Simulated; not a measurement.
## Bands of NaAu₂

```yaml
crystal:
  lattice:
    - [0.00000, 3.89500, 3.89500]
    - [3.89500, 0.00000, 3.89500]
    - [3.89500, 3.89500, 0.00000]
  atoms:
    - { symbol: Na, position: [0.50000, 0.50000, 0.50000] }
    - { symbol: Na, position: [0.75000, 0.75000, 0.75000] }
    - { symbol: Au, position: [0.12500, 0.12500, 0.12500] }
    - { symbol: Au, position: [0.62500, 0.12500, 0.12500] }
    - { symbol: Au, position: [0.12500, 0.12500, 0.62500] }
    - { symbol: Au, position: [0.12500, 0.62500, 0.12500] }
```

Atoms are numbered in the order listed.

The cell is COD entry 1510444, as deposited and not checked against the literature; nothing was relaxed. It is an old determination, and later ones may differ.

No spin–orbit coupling, which matters for the heavy atoms here.

Theory: DFT, PBE, all-electron LAPW, scalar-relativistic.

Sampling and basis: a Γ-centred 7×7×7 k mesh, Fermi–Dirac smearing of 0.08 eV, basis error target 1 meV/atom, no spin polarisation.

Points in fractions of the reciprocal vectors of this cell: Γ (0, 0, 0), X (0.5, 0, 0.5), U (0.625, 0.25, 0.625), K (0.375, 0.375, 0.75), L (0.5, 0.5, 0.5), W (0.5, 0.25, 0.75). The path joins them by straight lines in the order Γ–X–U–K–Γ–L–W–X; legs that retrace an earlier one aren't tabulated. Energies are in eV from the Fermi level.

(1) Metal or insulator at this level of theory?

(2) Tabulate bands 92 to 98, counted from the lowest band of the run, along the path.

## Answers

(1) No gap opens: metallic or semimetallic.

(2) 
```json
{"k (1/Å)": "0.00", "point": "Γ", "band 92": "-1.40", "band 93": "-1.40", "band 94": "0.10", "band 95": "1.02", "band 96": "1.02", "band 97": "1.02", "band 98": "3.22"}
{"k (1/Å)": "0.20", "point": "", "band 92": "-1.71", "band 93": "-1.69", "band 94": "-0.57", "band 95": "0.89", "band 96": "0.89", "band 97": "0.92", "band 98": "2.60"}
{"k (1/Å)": "0.40", "point": "", "band 92": "-2.44", "band 93": "-2.32", "band 94": "-1.89", "band 95": "0.74", "band 96": "0.74", "band 97": "0.75", "band 98": "1.79"}
{"k (1/Å)": "0.60", "point": "", "band 92": "-3.01", "band 93": "-3.01", "band 94": "-2.85", "band 95": "0.65", "band 96": "0.65", "band 97": "0.70", "band 98": "1.18"}
{"k (1/Å)": "0.81", "point": "X", "band 92": "-3.10", "band 93": "-3.01", "band 94": "-3.01", "band 95": "0.63", "band 96": "0.63", "band 97": "0.82", "band 98": "0.82"}
{"k (1/Å)": "0.88", "point": "", "band 92": "-3.10", "band 93": "-3.00", "band 94": "-2.98", "band 95": "0.09", "band 96": "0.64", "band 97": "0.84", "band 98": "1.40"}
{"k (1/Å)": "0.95", "point": "", "band 92": "-3.10", "band 93": "-2.99", "band 94": "-2.90", "band 95": "-0.48", "band 96": "0.67", "band 97": "0.87", "band 98": "2.09"}
{"k (1/Å)": "1.02", "point": "", "band 92": "-3.10", "band 93": "-2.98", "band 94": "-2.79", "band 95": "-0.97", "band 96": "0.73", "band 97": "0.93", "band 98": "2.81"}
{"k (1/Å)": "1.09", "point": "U", "band 92": "-3.14", "band 93": "-2.95", "band 94": "-2.66", "band 95": "-1.34", "band 96": "0.80", "band 97": "1.00", "band 98": "3.56"}
{"k (1/Å)": "1.22", "point": "", "band 92": "-3.12", "band 93": "-2.86", "band 94": "-2.48", "band 95": "-1.39", "band 96": "0.03", "band 97": "1.98", "band 98": "3.96"}
{"k (1/Å)": "1.34", "point": "", "band 92": "-3.10", "band 93": "-2.81", "band 94": "-2.32", "band 95": "-1.27", "band 96": "-0.45", "band 97": "2.85", "band 98": "3.57"}
{"k (1/Å)": "1.46", "point": "", "band 92": "-3.12", "band 93": "-2.86", "band 94": "-2.48", "band 95": "-1.39", "band 96": "0.03", "band 97": "1.98", "band 98": "3.96"}
{"k (1/Å)": "1.59", "point": "K", "band 92": "-3.14", "band 93": "-2.95", "band 94": "-2.66", "band 95": "-1.34", "band 96": "0.80", "band 97": "1.00", "band 98": "3.56"}
{"k (1/Å)": "1.80", "point": "", "band 92": "-2.71", "band 93": "-2.70", "band 94": "-2.19", "band 95": "-1.47", "band 96": "1.17", "band 97": "1.28", "band 98": "4.17"}
{"k (1/Å)": "2.01", "point": "", "band 92": "-2.22", "band 93": "-1.82", "band 94": "-1.76", "band 95": "-0.74", "band 96": "1.43", "band 97": "1.78", "band 98": "2.73"}
{"k (1/Å)": "2.23", "point": "", "band 92": "-1.70", "band 93": "-1.49", "band 94": "-0.71", "band 95": "0.32", "band 96": "1.17", "band 97": "1.56", "band 98": "2.62"}
{"k (1/Å)": "2.44", "point": "Γ", "band 92": "-1.40", "band 93": "-1.40", "band 94": "0.10", "band 95": "1.02", "band 96": "1.02", "band 97": "1.02", "band 98": "3.22"}
{"k (1/Å)": "2.62", "point": "", "band 92": "-1.73", "band 93": "-1.40", "band 94": "-0.59", "band 95": "0.69", "band 96": "1.21", "band 97": "1.21", "band 98": "2.99"}
{"k (1/Å)": "2.79", "point": "", "band 92": "-2.40", "band 93": "-2.11", "band 94": "-1.40", "band 95": "0.59", "band 96": "1.52", "band 97": "1.52", "band 98": "2.63"}
{"k (1/Å)": "2.97", "point": "", "band 92": "-2.89", "band 93": "-2.89", "band 94": "-1.40", "band 95": "0.55", "band 96": "1.75", "band 97": "1.75", "band 98": "2.35"}
{"k (1/Å)": "3.14", "point": "L", "band 92": "-2.97", "band 93": "-2.97", "band 94": "-1.40", "band 95": "0.54", "band 96": "1.84", "band 97": "1.84", "band 98": "2.22"}
{"k (1/Å)": "3.28", "point": "", "band 92": "-2.96", "band 93": "-2.94", "band 94": "-1.59", "band 95": "-0.10", "band 96": "1.15", "band 97": "1.77", "band 98": "2.75"}
{"k (1/Å)": "3.42", "point": "", "band 92": "-2.93", "band 93": "-2.87", "band 94": "-2.05", "band 95": "-0.93", "band 96": "0.31", "band 97": "2.21", "band 98": "3.22"}
{"k (1/Å)": "3.57", "point": "", "band 92": "-3.10", "band 93": "-2.81", "band 94": "-2.32", "band 95": "-1.27", "band 96": "-0.45", "band 97": "2.85", "band 98": "3.57"}
{"k (1/Å)": "3.71", "point": "W", "band 92": "-3.19", "band 93": "-2.55", "band 94": "-2.55", "band 95": "-1.03", "band 96": "-1.03", "band 97": "3.53", "band 98": "3.53"}
{"k (1/Å)": "3.81", "point": "", "band 92": "-3.17", "band 93": "-2.66", "band 94": "-2.66", "band 95": "-0.85", "band 96": "-0.85", "band 97": "2.92", "band 98": "2.92"}
{"k (1/Å)": "3.91", "point": "", "band 92": "-3.14", "band 93": "-2.85", "band 94": "-2.85", "band 95": "-0.43", "band 96": "-0.43", "band 97": "2.14", "band 98": "2.14"}
{"k (1/Å)": "4.01", "point": "", "band 92": "-3.11", "band 93": "-2.97", "band 94": "-2.97", "band 95": "0.10", "band 96": "0.10", "band 97": "1.41", "band 98": "1.41"}
{"k (1/Å)": "4.11", "point": "X", "band 92": "-3.10", "band 93": "-3.01", "band 94": "-3.01", "band 95": "0.63", "band 96": "0.63", "band 97": "0.82", "band 98": "0.82"}
```

The run behind this (6 atoms in its input) took 75 s of wall time on 2 threads (processor not recorded). The program was a development build.
